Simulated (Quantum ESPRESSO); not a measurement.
## TlSn under changes of volume

One of the cells (28.582 Å³/atom); the others are scaled copies at fixed shape and fractional positions:

```
CELL_PARAMETERS angstrom
3.61473 0.00000 0.00000
0.00000 3.61473 0.00000
0.00000 0.00000 4.37500
ATOMIC_POSITIONS crystal
Tl 0.00000 0.00000 0.00000
Sn 0.50000 0.50000 0.50000
```

* Program: Quantum ESPRESSO 7.5
* Functional: PBE
* Potentials or basis: SSSP 1.3 efficiency PBE
* Cutoff: 816 eV
* Density cutoff: 6531 eV
* k mesh: 7 × 7 × 6
* Occupations: fermi-dirac, width 0.05 eV
* Spin: no spin polarisation

```tsv
volume (Å³/atom)	energy over the lowest point (meV/atom)	pressure (GPa)
26.868	31.38	4.1
27.439	18.37	2.9
28.011	9.14	1.9
28.582	3.28	1.0
29.154	?	?
29.726	0.00	-0.4
30.297	1.90	-1.0
```

Task: What does the run at 29.154 Å³/atom give?

Result: Energy over the lowest point 0.35 meV/atom; pressure 0.3 GPa.

Worked out: A Birch-Murnaghan fit of order 3 (a polynomial in V^(-2/3)) to the other rows has its minimum at 29.52 Å³/atom with B0 = V·E''(V) = 34 GPa and B' = 5.8 at fixed shape and positions, which overstates the stiffness. It gives 0.35 meV/atom at 29.154 Å³/atom, against the run's 0.35, and -dE/dV = 0.4 GPa, against 0.3.

Energies are extrapolated to zero smearing.

Timing: 7 timed runs behind this (PBE single point; inputs of 2 atoms) took 39 to 60 s of wall time each (median 50 s), on one thread of AMD EPYC 7R43 (Zen 3). Launch command: `OMP_NUM_THREADS=1 pw.x -in pw.in > pw.out`. The hosts were shared with other jobs.
